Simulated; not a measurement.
**TaRu: what the functional changes**

How much do pressure and electronic structure of TaRu hang on the functional? The cell is held and solved under LDA, PBEsol, r²SCAN. Some runs scale the volume too.

Computed with an electronic-structure code (DFT, scalar-relativistic, functionals as named in each step, unless a step's input says otherwise).

### Step 1. The structure to begin with

It takes space group Pm-3m (No. 221, cubic). The conventional cell has a = 3.187 Å, b = 3.187 Å, c = 3.187 Å, α = 90.00°, β = 90.00°, γ = 90.00°. Ta (site symmetry m-3m) is surrounded by 8 Ru at 2.76 Å. Around Ru (site symmetry m-3m) lie 8 Ta at 2.76 Å.

As a file:

```cif
data_structure
_symmetry_space_group_name_H-M 'P 1'
_symmetry_Int_Tables_number 1
_cell_length_a 3.1870
_cell_length_b 3.1870
_cell_length_c 3.1870
_cell_angle_alpha 90.000
_cell_angle_beta 90.000
_cell_angle_gamma 90.000
_cell_volume 32.37
loop_
_atom_site_label
_atom_site_type_symbol
_atom_site_fract_x
_atom_site_fract_y
_atom_site_fract_z
_atom_site_occupancy
Ta1 Ta 0.50000 0.50000 0.50000 1
Ru1 Ru 0.00000 0.00000 0.00000 1
```

Atoms are numbered in the order of the input: Ta1, Ru2.

### Step 2. LDA, LAPW

input.yaml

```yaml
crystal:
  lattice:
    - [3.187, 0.0, 0.0]
    - [0.0, 3.187, 0.0]
    - [0.0, 0.0, 3.187]
  atoms:
    - { symbol: Ta, position: [0.5, 0.5, 0.5] }
    - { symbol: Ru, position: [0.0, 0.0, 0.0] }
kpoints:
  mp_grid: { grid: [13, 13, 13] }
  band_path:
    path:
      - [0.0, 0.0, 0.0]
      - [0.0, 0.5, 0.0]
      - [0.5, 0.5, 0.0]
      - [0.0, 0.0, 0.0]
      - [0.5, 0.5, 0.5]
      - [0.0, 0.5, 0.0]
      - [0.5, 0.5, 0.5]
      - [0.5, 0.5, 0.0]
    npoints: 5
scf:
  occupations: { method: fermi_dirac, width: 0.03 }
hamiltonian:
  xc: lda
  pseudopotentials: { kind: all_electron, lapw: { basis_error: 0.00025 } }
output:
  forces: true
  stress: true
  eigenvalues: true
```

The run is started by

```
> dft run input.yaml --threads 1 --pin off --max-ram 2048MiB --backend cpu --events-out ev --progress --plain --runs-dir out
```

Log, shortened:

```text
LAPW: plane waves up to 9.056 Å⁻¹, error target 2.5e-4 eV per atom; small_component_spin mean_spin; Ru in spheres of 1.343 Å, 32 of its electrons in bands, Dirac shells []; Ta in spheres of 1.417 Å, 43 of its electrons in bands, Dirac shells []
[...]
Pseudopotentials: kind: all_electron
Pseudopotential: Ta, LAPW, valence charge 43, Koelling and Harmon's equation, gaussian nucleus
Pseudopotential: Ru, LAPW, valence charge 32, Koelling and Harmon's equation, gaussian nucleus
Functional definition: SPW92
[...]
Crystal: 2 atoms, lattice volume = 32.370 Å³
Basis set: ecut = 312.4360028826609 eV, 437 PW (Γ), exchange–correlation at level 2
Bands: 45, of which v1, the nominal top of the filled ones, is band 38 counted from 1 (37 counted from 0)
Symmetry: 48 space group operations
Space group: Pm-3m (ITA 221), of the structure as read, at distance tolerance 3.2e-5 Å
k-points: 84 of 2197
[...]
SCF iter   1: F=—  HF=-547496.020584 eV  |F-HF|=—  |Δ(HF+E_count)|=         —  Δρ=5.90e-2  dr2=1.27e0  ethr=1.69e-3  ⟨swp⟩=2.0  Hψ=22596  notcnv=0
[...]
the basis was enlarged: its passes take 545.0 KiB over the memory plan, 1 of 1 planned eigensolver slots
[...]
SCF iter  13: F=-547494.954692 eV  HF=-547494.954692 eV  |F-HF|=3.82e-8  |Δ(HF+E_count)|=   1.07e-8  Δρ=5.84e-6  dr2=2.00e-8  ethr=1.46e-10  ⟨swp⟩=2.0  Hψ=11172  notcnv=0
[...]
NSCF: frozen V_eff on 36 k-points
SCF converged after 13 iterations
Free energy (F): -547494.954692 eV
[...]
E sigma→0 (E₀):  -547494.949530 eV
Entropy (-TS):   -0.010324 eV (-5.162 meV/atom)
Fermi energy:    25.127013 eV
[...]
--- Forces (eV/Å), atoms counted from 1 ---
  atom   1  Ta     0.00000000    -0.00000000     0.00000000
  atom   2  Ru     0.00000000     0.00000000     0.00000000
[...]
--- Stress (GPa, compression-positive) ---
      -16.189673       0.000000       0.000000
        0.000000     -16.189673       0.000000
        0.000000       0.000000     -16.189673
  P = ⅓ Tr σ = -16.1897 GPa (-161.897 kbar)
--- Band table (eV; the first three rows and the last of 84) ---
[...]
```

Wall time 33 s (1 thread, shared host).

Result: pressure -16.19 GPa; no gap.

### Step 3. LDA, PAW

Changes to input.yaml since step 2:

```diff
@@ -25,3 +25,3 @@
   xc: lda
-  pseudopotentials: { kind: all_electron, lapw: { basis_error: 0.00025 } }
+  pseudopotentials: { kind: paw }
 output:
@@ -30 +30,2 @@
   eigenvalues: true
+  efg: { contact_densities: true }
```

The run is started by

```
> dft run input.yaml --threads 1 --pin off --max-ram 2048MiB --backend cpu --events-out ev --progress --plain --runs-dir out
```

Log, shortened:

```text
Ru, Ta: output.efg is read without spin–orbit coupling, which moves field gradients at and beside such atoms by some per cent and up to a factor of two; PAW files take it under magnetization.noncollinear and magnetization.spin_orbit
[...]
Pseudopotentials: kind: paw
Pseudopotential: Ta, paw, valence charge 13, recommended cutoff 420 eV (normal)
Pseudopotential: Ru, paw, valence charge 16, recommended cutoff 420 eV (normal)
[... 1 set-up line as earlier in the session ...]
[...]
Crystal: 2 atoms, lattice volume = 32.370 Å³
Basis set: ecut = 420 eV, 619 PW (Γ)
Bands: 19, of which v1, the nominal top of the filled ones, is band 15 counted from 1 (14 counted from 0)
[... 2 set-up lines as earlier in the session ...]
k-points: 84 of 2197
[...]
  atom   2  Ru    -0.00000000     0.00000000    -0.00000000
[...]
--- Stress (GPa, compression-positive) ---
      -16.335461       0.000000       0.000000
        0.000000     -16.335461       0.000000
        0.000000       0.000000     -16.335461
  P = ⅓ Tr σ = -16.3355 GPa (-163.355 kbar)
--- PAW observables at the nuclei: V_zz in 10²¹ V/m², potentials from the cell's mean, atoms counted from 1 ---
  atom   1  Ta V_zz =    +0.000000   η = 0.0000   by run symmetry: forbidden
            electrostatic potential = -14500.753388 V   contact ρ = 8123775.882444 e/Å³
  atom   2  Ru V_zz =    +0.000000   η = 0.0000   by run symmetry: forbidden
            electrostatic potential = -6804.859184 V   contact ρ = 716483.857166 e/Å³
--- Band table (eV; the first three rows and the last of 84) ---
  k-point 0: bands = ["-52.2578", "-47.8679", "-22.2893", "-22.2893", "-22.2893", "-14.2106", "-14.2106", "-14.2106", "11.9790", "14.9459", "14.9459", "18.4092", "18.4092", "18.4092", "21.7094", "21.7094", "24.7120", "24.7120", "24.7120"]
[...]
```

Wall time 3.2 s (1 thread, shared host).

In short: pressure -16.34 GPa; no gap.

### Step 4. PBEsol, LAPW

Changes to input.yaml since step 3:

```diff
@@ -24,4 +24,4 @@
 hamiltonian:
-  xc: lda
-  pseudopotentials: { kind: paw }
+  xc: pbesol
+  pseudopotentials: { kind: all_electron, lapw: { basis_error: 0.00025 } }
 output:
@@ -30,2 +30 @@
   eigenvalues: true
-  efg: { contact_densities: true }
```

The run is started by

```
> dft run input.yaml --threads 1 --pin off --max-ram 2048MiB --backend cpu --events-out ev --progress --plain --runs-dir out
```

Log, shortened:

```text
LAPW: plane waves up to 9.059 Å⁻¹, error target 2.5e-4 eV per atom; small_component_spin mean_spin; Ru in spheres of 1.344 Å, 32 of its electrons in bands, Dirac shells []; Ta in spheres of 1.416 Å, 43 of its electrons in bands, Dirac shells []
[...]
[... 3 set-up lines as earlier in the session ...]
Functional definition: PBEsol
[...]
Crystal: 2 atoms, lattice volume = 32.370 Å³
Basis set: ecut = 312.69513346902255 eV, 437 PW (Γ), exchange–correlation at level 2
Bands: 45, of which v1, the nominal top of the filled ones, is band 38 counted from 1 (37 counted from 0)
[... 2 set-up lines as earlier in the session ...]
k-points: 84 of 2197
[...]
the basis was enlarged: its passes take 652.6 KiB over the memory plan, 1 of 1 planned eigensolver slots
[...]
SCF iter  13: F=-547676.857062 eV  HF=-547676.857062 eV  |F-HF|=3.27e-8  |Δ(HF+E_count)|=   1.26e-8  Δρ=5.43e-6  dr2=1.68e-8  ethr=1.68e-10  ⟨swp⟩=2.0  Hψ=11171  notcnv=0
[...]
NSCF: frozen V_eff on 36 k-points
SCF converged after 13 iterations
Free energy (F): -547676.857062 eV
[...]
E sigma→0 (E₀):  -547676.851775 eV
Entropy (-TS):   -0.010574 eV (-5.287 meV/atom)
Fermi energy:    25.320156 eV
[...]
--- Forces (eV/Å), atoms counted from 1 ---
  atom   1  Ta     0.00000000     0.00000000    -0.00000000
  atom   2  Ru     0.00000000    -0.00000000    -0.00000000
[...]
--- Stress (GPa, compression-positive) ---
      -11.065704       0.000000       0.000000
        0.000000     -11.065704       0.000000
        0.000000       0.000000     -11.065704
  P = ⅓ Tr σ = -11.0657 GPa (-110.657 kbar)
--- Band table (eV; the first three rows and the last of 84) ---
[...]
```

Wall time 32 s (1 thread, shared host).

Result: pressure -11.07 GPa; no gap.

### Step 5. PBEsol, PAW

Changes to input.yaml since step 4:

```diff
@@ -25,3 +25,3 @@
   xc: pbesol
-  pseudopotentials: { kind: all_electron, lapw: { basis_error: 0.00025 } }
+  pseudopotentials: { kind: paw }
 output:
@@ -30 +30,2 @@
   eigenvalues: true
+  efg: { contact_densities: true }
```

The run is started by

```
> dft run input.yaml --threads 1 --pin off --max-ram 2048MiB --backend cpu --events-out ev --progress --plain --runs-dir out
```

Log, shortened:

```text
Ru, Ta: output.efg is read without spin–orbit coupling, which moves field gradients at and beside such atoms by some per cent and up to a factor of two; PAW files take it under magnetization.noncollinear and magnetization.spin_orbit
[...]
[... 4 set-up lines as earlier in the session ...]
[...]
Crystal: 2 atoms, lattice volume = 32.370 Å³
Basis set: ecut = 420 eV, 619 PW (Γ), exchange–correlation on 48×48×48 points (8 copies of the dense FFT grid, shifted against one another)
Bands: 19, of which v1, the nominal top of the filled ones, is band 15 counted from 1 (14 counted from 0)
[... 2 set-up lines as earlier in the session ...]
k-points: 84 of 2197
[...]
  atom   2  Ru    -0.00000000    -0.00000000    -0.00000000
[...]
--- Stress (GPa, compression-positive) ---
      -11.180602       0.000000       0.000000
        0.000000     -11.180602       0.000000
        0.000000       0.000000     -11.180602
  P = ⅓ Tr σ = -11.1806 GPa (-111.806 kbar)
--- PAW observables at the nuclei: V_zz in 10²¹ V/m², potentials from the cell's mean, atoms counted from 1 ---
  atom   1  Ta V_zz =    +0.000000   η = 0.0000   by run symmetry: forbidden
            electrostatic potential = -14500.620306 V   contact ρ = 8144262.021227 e/Å³
  atom   2  Ru V_zz =    -0.000000   η = 0.0000   by run symmetry: forbidden
            electrostatic potential = -6804.727883 V   contact ρ = 718377.832706 e/Å³
--- Band table (eV; the first three rows and the last of 84) ---
  k-point 0: bands = ["-52.1523", "-47.6775", "-22.1503", "-22.1503", "-22.1503", "-14.0221", "-14.0221", "-14.0221", "12.1241", "15.1128", "15.1128", "18.5939", "18.5939", "18.5939", "21.9140", "21.9140", "24.9300", "24.9300", "24.9300"]
[...]
```

Run time: 3.4 s. Hardware: 1 thread, shared host.

In short: pressure -11.18 GPa; no gap.

### Step 6. r²SCAN, LAPW

Changes to input.yaml since step 5:

```diff
@@ -24,4 +24,4 @@
 hamiltonian:
-  xc: pbesol
-  pseudopotentials: { kind: paw }
+  xc: r2scan
+  pseudopotentials: { kind: all_electron, lapw: { basis_error: 0.00025 } }
 output:
@@ -30,2 +30 @@
   eigenvalues: true
-  efg: { contact_densities: true }
```

The run is started by

```
> dft run input.yaml --threads 1 --pin off --max-ram 2048MiB --backend cpu --events-out ev --progress --plain --runs-dir out
```

Log, shortened:

```text
LAPW: plane waves up to 9.061 Å⁻¹, error target 2.5e-4 eV per atom; small_component_spin mean_spin; Ru in spheres of 1.344 Å, 32 of its electrons in bands, Dirac shells []; Ta in spheres of 1.416 Å, 43 of its electrons in bands, Dirac shells []
[...]
[... 3 set-up lines as earlier in the session ...]
Functional definition: r2SCAN
[...]
Crystal: 2 atoms, lattice volume = 32.370 Å³
Basis set: ecut = 312.77982910788705 eV, 437 PW (Γ), exchange–correlation at level 3
Bands: 45, of which v1, the nominal top of the filled ones, is band 38 counted from 1 (37 counted from 0)
[... 2 set-up lines as earlier in the session ...]
k-points: 84 of 2197
[...]
the basis was enlarged: its passes take 5.6 MiB over the memory plan, 1 of 1 planned eigensolver slots
[...]
SCF iter  11: F=-547929.169505 eV  HF=-547929.169505 eV  |F-HF|=2.90e-8  |Δ(HF+E_count)|=   2.74e-8  Δρ=5.17e-6  dr2=1.63e-8  dr2_τ=2.43e-8  ethr=2.02e-11  ⟨swp⟩=3.0  Hψ=11598  notcnv=0
[...]
NSCF: frozen V_eff on 36 k-points
SCF converged after 11 iterations
Free energy (F): -547929.169505 eV
[...]
E sigma→0 (E₀):  -547929.164283 eV
Entropy (-TS):   -0.010446 eV (-5.223 meV/atom)
Fermi energy:    25.465915 eV
[...]
--- Forces (eV/Å), atoms counted from 1 ---
  atom   1  Ta     0.00000000    -0.00000000    -0.00000000
  atom   2  Ru     0.00000000     0.00000000     0.00000000
[...]
--- Stress (GPa, compression-positive) ---
       -7.637858      -0.000000       0.000000
       -0.000000      -7.637858       0.000000
        0.000000       0.000000      -7.637858
  P = ⅓ Tr σ = -7.6379 GPa (-76.379 kbar)
--- Band table (eV; the first three rows and the last of 84) ---
[...]
```

Wall time 35 s (1 thread, shared host).

In short: pressure -7.64 GPa; no gap.

### Step 7. r²SCAN, PAW

Changes to input.yaml since step 6:

```diff
@@ -25,3 +25,3 @@
   xc: r2scan
-  pseudopotentials: { kind: all_electron, lapw: { basis_error: 0.00025 } }
+  pseudopotentials: { kind: paw }
 output:
@@ -30 +30,2 @@
   eigenvalues: true
+  efg: { contact_densities: true }
```

The run is started by

```
> dft run input.yaml --threads 1 --pin off --max-ram 2048MiB --backend cpu --events-out ev --progress --plain --runs-dir out
```

Log, shortened:

```text
Ru, Ta: output.efg is read without spin–orbit coupling, which moves field gradients at and beside such atoms by some per cent and up to a factor of two; PAW files take it under magnetization.noncollinear and magnetization.spin_orbit
[...]
[... 1 set-up line as earlier in the session ...]
Pseudopotential: Ta, paw, valence charge 13, recommended cutoff 500 eV (meta_gga)
Pseudopotential: Ru, paw, valence charge 16, recommended cutoff 500 eV (meta_gga)
[... 1 set-up line as earlier in the session ...]
[...]
Crystal: 2 atoms, lattice volume = 32.370 Å³
Basis set: ecut = 500 eV, 799 PW (Γ), exchange–correlation on 96×96×96 points (64 copies of the dense FFT grid, shifted against one another)
Bands: 19, of which v1, the nominal top of the filled ones, is band 15 counted from 1 (14 counted from 0)
[... 2 set-up lines as earlier in the session ...]
[...]
  atom   2  Ru    -0.00000000    -0.00000000     0.00000000
[...]
--- Stress (GPa, compression-positive) ---
       -7.801221      -0.000000       0.000000
       -0.000000      -7.801221       0.000000
        0.000000       0.000000      -7.801221
  P = ⅓ Tr σ = -7.8012 GPa (-78.012 kbar)
--- PAW observables at the nuclei: V_zz in 10²¹ V/m², potentials from the cell's mean, atoms counted from 1 ---
  atom   1  Ta V_zz =    -0.000000   η = 0.0000   by run symmetry: forbidden
            electrostatic potential = -14500.545897 V   contact ρ = 8150786.212905 e/Å³
  atom   2  Ru V_zz =    -0.000000   η = 0.0000   by run symmetry: forbidden
            electrostatic potential = -6804.467238 V   contact ρ = 718994.873854 e/Å³
--- Band table (eV; the first three rows and the last of 84) ---
  k-point 0: bands = ["-54.3709", "-49.5847", "-23.5620", "-23.5620", "-23.5620", "-15.2570", "-15.2570", "-15.2570", "11.7860", "14.9544", "14.9544", "18.5313", "18.5313", "18.5313", "22.1289", "22.1289", "25.1659", "25.1659", "25.1659"]
[...]
```

It took 5.6 s on 1 thread, shared host.

In short: pressure -7.80 GPa; no gap.

### Step 8. r²SCAN, LAPW, volume × 1.04

input.yaml

```yaml
crystal:
  lattice:
    - [3.22893902, 0.0, 0.0]
    - [0.0, 3.22893902, 0.0]
    - [0.0, 0.0, 3.22893902]
  atoms:
    - { symbol: Ta, position: [0.5, 0.5, 0.5] }
    - { symbol: Ru, position: [0.0, 0.0, 0.0] }
kpoints:
  mp_grid: { grid: [13, 13, 13] }
scf:
  occupations: { method: fermi_dirac, width: 0.03 }
hamiltonian:
  xc: r2scan
  pseudopotentials: { kind: all_electron, lapw: { basis_error: 0.00025 } }
output:
  forces: true
  stress: true
  eigenvalues: true
```

The run is started by

```
> dft run input.yaml --threads 1 --pin off --max-ram 2048MiB --backend cpu --events-out ev --progress --plain --runs-dir out
```

Log, shortened:

```text
LAPW: plane waves up to 8.923 Å⁻¹, error target 2.5e-4 eV per atom; small_component_spin mean_spin; Ru in spheres of 1.363 Å, 32 of its electrons in bands, Dirac shells []; Ta in spheres of 1.433 Å, 43 of its electrons in bands, Dirac shells []
[...]
[... 4 set-up lines as earlier in the session ...]
[...]
Crystal: 2 atoms, lattice volume = 33.665 Å³
Basis set: ecut = 303.32038416496573 eV, 437 PW (Γ), exchange–correlation at level 3
Bands: 45, of which v1, the nominal top of the filled ones, is band 38 counted from 1 (37 counted from 0)
[... 2 set-up lines as earlier in the session ...]
k-points: 84 of 2197
[...]
the basis was enlarged: its passes take 5.9 MiB over the memory plan, 1 of 1 planned eigensolver slots
[...]
SCF iter  11: F=-547929.072570 eV  HF=-547929.072570 eV  |F-HF|=3.27e-8  |Δ(HF+E_count)|=   2.22e-8  Δρ=5.56e-6  dr2=1.90e-8  dr2_τ=8.80e-9  ethr=2.66e-11  ⟨swp⟩=3.0  Hψ=11586  notcnv=0
[...]
SCF converged after 11 iterations
Free energy (F): -547929.072570 eV
[...]
E sigma→0 (E₀):  -547929.066953 eV
Entropy (-TS):   -0.011234 eV (-5.617 meV/atom)
Fermi energy:    24.340939 eV
[...]
--- Forces (eV/Å), atoms counted from 1 ---
  atom   1  Ta     0.00000000     0.00000000    -0.00000000
  atom   2  Ru     0.00000000     0.00000000     0.00000000
[...]
--- Stress (GPa, compression-positive) ---
      -16.045687       0.000000       0.000000
        0.000000     -16.045687       0.000000
        0.000000       0.000000     -16.045687
  P = ⅓ Tr σ = -16.0457 GPa (-160.457 kbar)
--- Band table (eV; the first three rows and the last of 84) ---
[...]
```

Run time: 31 s. Hardware: 1 thread, shared host.

Read from it: pressure -16.05 GPa; no gap.

### Step 9. r²SCAN, PAW, volume × 1.04

Changes to input.yaml since step 8:

```diff
@@ -14,3 +14,3 @@
   xc: r2scan
-  pseudopotentials: { kind: all_electron, lapw: { basis_error: 0.00025 } }
+  pseudopotentials: { kind: paw }
 output:
@@ -19 +19,2 @@
   eigenvalues: true
+  efg: { contact_densities: true }
```

The run is started by

```
> dft run input.yaml --threads 1 --pin off --max-ram 2048MiB --backend cpu --events-out ev --progress --plain --runs-dir out
```

Log, shortened:

```text
Ru, Ta: output.efg is read without spin–orbit coupling, which moves field gradients at and beside such atoms by some per cent and up to a factor of two; PAW files take it under magnetization.noncollinear and magnetization.spin_orbit
[...]
[... 4 set-up lines as earlier in the session ...]
[...]
Crystal: 2 atoms, lattice volume = 33.665 Å³
Basis set: ecut = 500 eV, 847 PW (Γ), exchange–correlation on 96×96×96 points (64 copies of the dense FFT grid, shifted against one another)
Bands: 19, of which v1, the nominal top of the filled ones, is band 15 counted from 1 (14 counted from 0)
[... 2 set-up lines as earlier in the session ...]
[...]
  atom   2  Ru     0.00000000    -0.00000000    -0.00000000
[...]
--- Stress (GPa, compression-positive) ---
      -16.224692       0.000000       0.000000
        0.000000     -16.224692       0.000000
        0.000000       0.000000     -16.224692
  P = ⅓ Tr σ = -16.2247 GPa (-162.247 kbar)
--- PAW observables at the nuclei: V_zz in 10²¹ V/m², potentials from the cell's mean, atoms counted from 1 ---
  atom   1  Ta V_zz =    -0.000000   η = 0.0000   by run symmetry: forbidden
            electrostatic potential = -14499.224634 V   contact ρ = 8150777.233232 e/Å³
  atom   2  Ru V_zz =    -0.000000   η = 0.0000   by run symmetry: forbidden
            electrostatic potential = -6803.352537 V   contact ρ = 718991.796212 e/Å³
--- Band table (eV; the first three rows and the last of 84) ---
  k-point 0: bands = ["-55.2487", "-50.6329", "-24.4331", "-24.4331", "-24.4331", "-16.2948", "-16.2948", "-16.2948", "11.0519", "14.3298", "14.3298", "17.7025", "17.7025", "17.7025", "21.1386", "21.1386", "23.9980", "23.9980", "23.9980"]
[...]
```

Run time: 5.5 s. Hardware: 1 thread, shared host.

Result: pressure -16.22 GPa; no gap.

### Step 10. Functionals side by side

| run | pressure (GPa) | SCF cycles, all passes |
| --- | --- | --- |
| LDA, LAPW | -16.19 | 13 |
| LDA, PAW | -16.34 | 6 |
| PBEsol, LAPW | -11.07 | 13 |
| PBEsol, PAW | -11.18 | 6 |
| r²SCAN, LAPW | -7.64 | 11 |
| r²SCAN, PAW | -7.80 | 7 |
| r²SCAN, LAPW, volume × 1.04 | -16.05 | 11 |
| r²SCAN, PAW, volume × 1.04 | -16.22 | 9 |

### Step 11. Results

```
                             quantity       value
                 pressure, LDA (LAPW)  -16.19 GPa
              pressure, PBEsol (LAPW)  -11.07 GPa
              pressure, r²SCAN (LAPW)   -7.64 GPa
pressure, r²SCAN, LAPW, volume × 1.04  -16.05 GPa
```

In words: LAPW pressures run LDA (-16.2 GPa) < PBEsol (-11.1 GPa) < r²SCAN (-7.6 GPa); a lower pressure means a smaller equilibrium volume. Over the pairs set side by side here (LDA, PBEsol, r²SCAN, r²SCAN), PAW stays within 0.18 GPa of LAPW. Spin-orbit coupling is left out, though the cell holds Ta; in elements this heavy it can shift bands and gaps by tenths of an eV.
